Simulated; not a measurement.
## What DFT gives for Sr$_{3}$P$_{2}$O$_{8}$

```
Sr P O
1.0
     2.72768    1.57483    6.67782
    -2.72768    1.57483    6.67782
     0.00000   -3.14966    6.67782
Sr P O
3 2 8
Direct
  0.00000 0.00000 0.00000
  0.79332 0.79332 0.79332
  0.20668 0.20668 0.20668
  0.59351 0.59351 0.59351
  0.40649 0.40649 0.40649
  0.67160 0.67160 0.67160
  0.32840 0.32840 0.32840
  0.72310 0.25436 0.72310
  0.72310 0.72310 0.25436
  0.25436 0.72310 0.72310
  0.27690 0.74564 0.27690
  0.74564 0.27690 0.27690
  0.27690 0.27690 0.74564
```

The numbers come from plane-wave PAW DFT: r2SCAN, no spin polarisation, 500 eV, 6×6×6 Γ-centred k points, tetrahedron occupations. Nothing was relaxed.

Task: Where is the largest force?

Result: The largest is on O7 (and as large on other atoms): 1.38 eV/Å, components (0.00, 0.00, 1.38). It makes 0° with the line to a nearest neighbour, P5 at 1.56 Å, pointing towards it.

Task: What does the stress say?

Result: The pressure is -6.0 GPa (compression positive), so with the atoms held at these fractions the cell would first shrink; the forces are large, so a full relaxation may end otherwise. The principal stresses -7.2, -5.4, -5.4 GPa differ, so its shape would change too.

Task: What is the formation energy?

Result: -3.15 eV an atom against the elements' usual phases (free molecules for gases, crystals otherwise, with no correction for O₂ or N₂), so it is bound against them; other compounds may still compete. Relaxing would lower it.

Task: What is the band gap?

Result: The gap is 6.16 eV, indirect (the least direct gap found is 6.35 eV).

Origin: a database entry at a rescaled volume. 

Cost: the run behind this (13 atoms in its input) took 53 s of wall time on one thread (processor not recorded). The program was a development build.
